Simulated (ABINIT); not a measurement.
A calculation with ABINIT 10.8.3 (patched build) of CdH2O2 (native input, structure from a POSCAR):

run.abi

```
# Pseudopotentials
pp_dirpath "./"
pseudos "Cd.GGA_PBE-JTH.xml, O.GGA_PBE-JTH.xml, H.GGA_PBE-JTH.xml"

# Structure
structure "poscar:POSCAR"
natom 5

# Plane-wave basis
ecut 680.284656 eV
pawecutdg 47.0
pawxcdev 0
pawovlp -1

# k points
kptopt 1
ngkpt 8 8 6
nshiftk 1
shiftk 0.0 0.0 0.0

# Exchange and correlation
ixc 11

# Bands and occupations
nband 17
occopt 3
tsmear 0.05 eV

# SCF cycle
nstep 100
tolvrs 1.0e-9

# Output
iomode 3
prtwf 0
prteig 0
prtebands 0
enunit 2
prtden 1
prtvha 1
prtvclmb 1
prtpot 1
```

POSCAR

```
CdH2O2
1.0
    3.8398216553      0.0000000000      0.0000000000
   -1.9199108277      3.3253830995      0.0000000000
    0.0000000000      0.0000000000      4.4413930000
Cd O H
1 2 2
Direct
    0.3333333333      0.6666666667      0.9873000000  Cd
    0.6666666667      0.3333333333      0.2118940000  O
    0.0000000000      0.0000000000      0.7861940000  O
    0.6666666667      0.3333333333      0.4318850000  H
    0.0000000000      0.0000000000      0.0080770000  H
```

Potentials or basis: JTH PAW PBE v2.0.

Command:

```bash
$ abinit run.abi > log 2>&1
```

The cell comes from a database or a generator and needn't be the stable form of this composition.

Question: Write the same calculation in another form: ASE script, structure from a POSCAR.

Answer: As run:

run.py

```python
import json, os
import numpy as np
from ase.units import GPa
from ase.calculators.abinit import Abinit, AbinitProfile
from ase.io import read

atoms = read('POSCAR')

profile = AbinitProfile(command='abinit', pp_paths=[os.path.abspath('pseudos')])
params = dict(
    pps='pawxml', xc='PBE',
    ecut=680.2847,
    pawecutdg=1278.9352,
    pawxcdev=0,
    pawovlp=-1,
    kptopt=1,
    ngkpt=[8, 8, 6],
    nshiftk=1,
    shiftk=[0.0, 0.0, 0.0],
    ixc=11,
    nband=17,
    occopt=3,
    tsmear=0.05,
    nstep=100,
    tolvrs=1e-09,
    prtwf=0,
    prtden=0,
)

atoms.calc = Abinit(profile=profile, directory='run', **params)
energy = atoms.get_potential_energy()
forces = atoms.get_forces()
stress = atoms.get_stress()
print(f'energy {energy:.6f} eV')
print('forces (eV/A)')
print(np.round(forces, 5))
print('stress (GPa, Voigt, tension positive)', np.round(stress / GPa, 4))
json.dump(dict(energy=energy, forces=forces.tolist(), stress=stress.tolist(), cell=atoms.cell.tolist(), frac=atoms.get_scaled_positions(wrap=False).tolist()), open('results.json', 'w'))
```

Contents of POSCAR:

```
CdH2O2
1.0
    3.8398216553      0.0000000000      0.0000000000
   -1.9199108277      3.3253830995      0.0000000000
    0.0000000000      0.0000000000      4.4413930000
Cd O H
1 2 2
Direct
    0.3333333333      0.6666666667      0.9873000000
    0.6666666667      0.3333333333      0.2118940000
    0.0000000000      0.0000000000      0.7861940000
    0.6666666667      0.3333333333      0.4318850000
    0.0000000000      0.0000000000      0.0080770000
```

Potentials or basis: JTH PAW PBE v2.0.

Launch:

```bash
$ python run.py
```

Both were run:

|  | native input, structure from a POSCAR | ASE script, structure from a POSCAR |
| --- | --- | --- |
| Pressure | -1.5 GPa | -1.5 GPa |
| Largest force | 0.273 eV/Å | 0.273 eV/Å |
| Band gap on the k mesh | 1.23 eV, indirect (least direct gap 1.76 eV) | 1.23 eV, indirect (least direct gap 1.76 eV) |

Keys that steer only the numerical path or the files written may differ.

Caveat: the atomic spheres overlap.

Time and hardware: two timed runs behind this (PBE single point; inputs of 5 atoms) needed 1.7 min of wall time each, on one thread of Arm Neoverse V2. The hosts were shared with other jobs.
